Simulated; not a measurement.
**CrAgO2: a single-point run**

Wanted: a converged single-point run for CrAgO2, and a check of what comes out. The structure is shown as the input types it.

Method: DFT, PBE, PAW with the program's default frozen-core files, scalar-relativistic.

## 1. The system as given

The structure is trigonal, space group R-3m (No. 166). Conventional cell: a = 2.724 Å, b = 2.724 Å, c = 16.892 Å, α = 90.00°, β = 90.00°, γ = 120.00°. Cr (site symmetry -3m) is surrounded by 6 O at 1.82 Å. Ag (site symmetry -3m) is surrounded by 2 O at 1.89 Å. O (site symmetry 3m) is surrounded by 3 Cr at 1.82 Å and 1 Ag at 1.89 Å.

Structure file:

```
Cr Ag O
1.0
     1.36203    0.78637    5.63062
    -1.36203    0.78637    5.63062
     0.00000   -1.57273    5.63062
Cr Ag O
1 1 2
Direct
  0.50000 0.50000 0.50000
  0.00000 0.00000 0.00000
  0.11190 0.11190 0.11190
  0.88810 0.88810 0.88810
```

## 2. Running it

input.yaml reads:

```yaml
crystal:
  lattice:
    - [1.3620264367, 0.7863663299, 5.6306218521]
    - [-1.3620264367, 0.7863663299, 5.6306218521]
    - [0.0, -1.5727326597, 5.6306218521]
  atoms:
    - { symbol: Cr, position: [0.5, 0.5, 0.5], spin: 0.75 }
    - { symbol: Ag, position: [0.0, 0.0, 0.0] }
    - { symbol: O, position: [0.1119, 0.1119, 0.1119] }
    - { symbol: O, position: [0.8881, 0.8881, 0.8881] }
magnetization:
  spin_polarized: true
kpoints:
  mp_grid: { grid: [1, 1, 1] }
scf:
  occupations: { method: fermi_dirac, width: 0.03 }
  max_iter: 60
hamiltonian:
  xc: pbe
  pseudopotentials: { kind: paw }
output:
  forces: true
  stress: true
  eigenvalues: true
```

Launch:

```bash
$ dft run input.yaml --threads 2 --pin off --max-ram 6144MiB --backend cpu --events-out ev --progress --plain --runs-dir out
```

What happens when this is run?

This run ends as converged, with warnings (stability check not made). It gives a pressure of 77 GPa and a largest force of 2.9 eV/Å, which is large; a structure far from rest gives such values too, whatever the setting.

In the input, kpoints.mp_grid.grid is [1, 1, 1]. The zone is sampled at a single point, which suits only large cells or molecules.

Run again and compare: set kpoints.mp_grid.grid to [11, 11, 11].

Of two timed runs behind this (inputs of 4 atoms), the shorter took 0.74 s of wall time and the longer 15 s, on 2 threads of Arm Neoverse V1. The hosts were shared with other jobs. The program was a development build.
